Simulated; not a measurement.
An input (plane waves, PAW) for GdCo3B2 that has something wrong with it:

```yaml
crystal:
  lattice:
    - [5.031932630582, 0.0, 0.0]
    - [-2.515966315291, 4.357781488216, 0.0]
    - [0.0, 0.0, 3.0203860162]
  atoms:
    - { symbol: Gd, position: [0.0, 0.0, 0.0], spin: 7.0 }
    - { symbol: Co, position: [0.5, 0.0, 0.5], spin: -1.5 }
    - { symbol: Co, position: [0.5, 0.5, 0.5], spin: -1.5 }
    - { symbol: Co, position: [0.0, 0.5, 0.5], spin: -1.5 }
    - { symbol: B, position: [0.3333333333333, 0.6666666666667, 0.0] }
    - { symbol: B, position: [0.6666666666667, 0.3333333333333, 0.0] }
basis:
  ecutwfc: 420
  ecutrho_ratio: 4
kpoints:
  mp_grid: { grid: [6, 6, 8] }
hamiltonian:
  xc: pbe
  hubbard: { sites: [{ species: Gd, l: f, u_eff: 6.0 }] }
scf:
  occupations: { method: gaussian, width: 0.05 }
  mixing: { algorithm: broyden, beta: 1.5, ndim: 1, preconditioner: none }
  max_iter: 50
output:
  forces: true
  stress: true
magnetization:
  spin_polarized: true
```

Launched as:
```sh
dft run input.yaml --threads 4 --pin off --max-ram 8192MiB --backend cpu --events-out ev --progress --plain --runs-dir out
```

What is wrong with it?

Mixing far too strong. Against the sound input: scf.mixing: {"algorithm": "broyden", "beta": 1.5, "ndim": 1, "preconditioner": "none"} (the cap on iterations is only a precaution).

What the program printed:

```
Error: invalid value for `scf.mixing.beta`: must be finite and in (0, 1]; got 1.5
```

The input was refused before any iteration. Cost: 0.03 s on 4 threads of Arm Neoverse V2, on a shared host, peak memory 0.029 GiB. The run before the change (PBE+U (U_eff = 6 eV on Gd 4f), 420 eV, 6×6×8 mesh) gave:

| run | P (GPa) | gap on the mesh (eV) | cell moment (μB) | largest force component (eV/Å) |
| --- | --- | --- | --- | --- |
| sound | 0.0 | metal | 6.84 | 0.000 |

The two runs also differ in their start: the sound one had the moments 7.76, -0.13, -0.13, -0.13, 0.00, 0.00 μB typed, and went on from the state of an earlier run.

The chain of runs began from a cell as deposited in COD, expanded in volume.

Of that run: The run wasn't fully tested for a lower electronic state.
